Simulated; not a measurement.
Density of states of AlTlF$_{4}$ (P4/mmm, a = 3.646 Å, b = 3.646 Å, c = 6.315 Å, α = 90.00°, β = 90.00°, γ = 90.00°), in states per eV and primitive cell, averaged over bins of 0.4 eV. Method: DFT r2SCAN, scalar-relativistic, plane waves, PAW.

Plane waves to 500 eV, a k mesh through Γ of 6×6×4 on the computed 6-atom cell and Gaussian smearing (0.02 eV); no spin polarisation.

The cell is relaxed at this level. The states (both spins) are summed by tetrahedra on a 9×9×6 mesh at the self-consistent density. Energies are bin centres; the table starts no lower than −8 eV and ends at 6 eV, or lower where the solved bands end.

The gap is 4.75 eV at this level, with the zero inside it.

```
E − E_F (eV) total F 2p Tl 6p Tl 6s Al 3p
       -7.85   1.61  1.42   0.00   0.00   0.17
       -7.45   1.02  0.93   0.00   0.00   0.07
       -7.05   3.60  3.06   0.06   0.32   0.10
       -6.65   7.90  6.51   0.22   0.72   0.28
       -6.25   3.48  3.11   0.09   0.11   0.10
       -5.85   4.36  3.87   0.14   0.17   0.07
       -5.45   4.70  4.26   0.09   0.21   0.04
       -5.05   7.54  7.13   0.10   0.15   0.06
       -4.65   7.74  7.37   0.14   0.13   0.04
       -4.25   9.61  9.29   0.08   0.15   0.01
       -3.85   2.70  2.59   0.03   0.06   0.00
       -3.45   0.70  0.40   0.02   0.25   0.01
       -3.05   1.60  0.68   0.04   0.85   0.01
       -2.65   2.53  1.10   0.04   1.36   0.01
       -2.25   0.03  0.01   0.00   0.01   0.00
       -1.85   0.00  0.00   0.00   0.00   0.00
       -1.45   0.00  0.00   0.00   0.00   0.00
       -1.05   0.00  0.00   0.00   0.00   0.00
       -0.65   0.00  0.00   0.00   0.00   0.00
       -0.25   0.00  0.00   0.00   0.00   0.00
        0.15   0.00  0.00   0.00   0.00   0.00
        0.55   0.00  0.00   0.00   0.00   0.00
        0.95   0.00  0.00   0.00   0.00   0.00
        1.35   0.00  0.00   0.00   0.00   0.00
        1.75   0.00  0.00   0.00   0.00   0.00
        2.15   0.00  0.00   0.00   0.00   0.00
        2.55   0.30  0.02   0.24   0.00   0.00
        2.95   0.88  0.06   0.73   0.01   0.01
        3.35   1.46  0.10   1.21   0.03   0.02
        3.75   2.06  0.15   1.71   0.05   0.03
        4.15   0.99  0.07   0.83   0.02   0.02
        4.55   2.57  0.18   2.24   0.02   0.06
        4.95   1.51  0.08   1.34   0.03   0.02
        5.35   0.75  0.03   0.63   0.04   0.01
        5.75   0.63  0.02   0.52   0.04   0.00
```

The columns after the total are the main Löwdin projections on the occupied valence shells of the potentials; 3 others are left out. The rest of the total lies in those, in shells that are empty in the free atom, which aren't projected, and between the atoms.

Spin-orbit coupling is left out, which matters for the bands of heavy elements.

Timing: 4 timed runs behind this took 4.1 to 56 s of wall time each, on one thread (processor not recorded). Among them: r2SCAN single point, 56 s. Launch command of the longest: `dft run input.yaml --threads 1 --pin off --max-ram 2560MiB --backend cpu --events-out ev --progress --plain --runs-dir out`. The program was a development build.
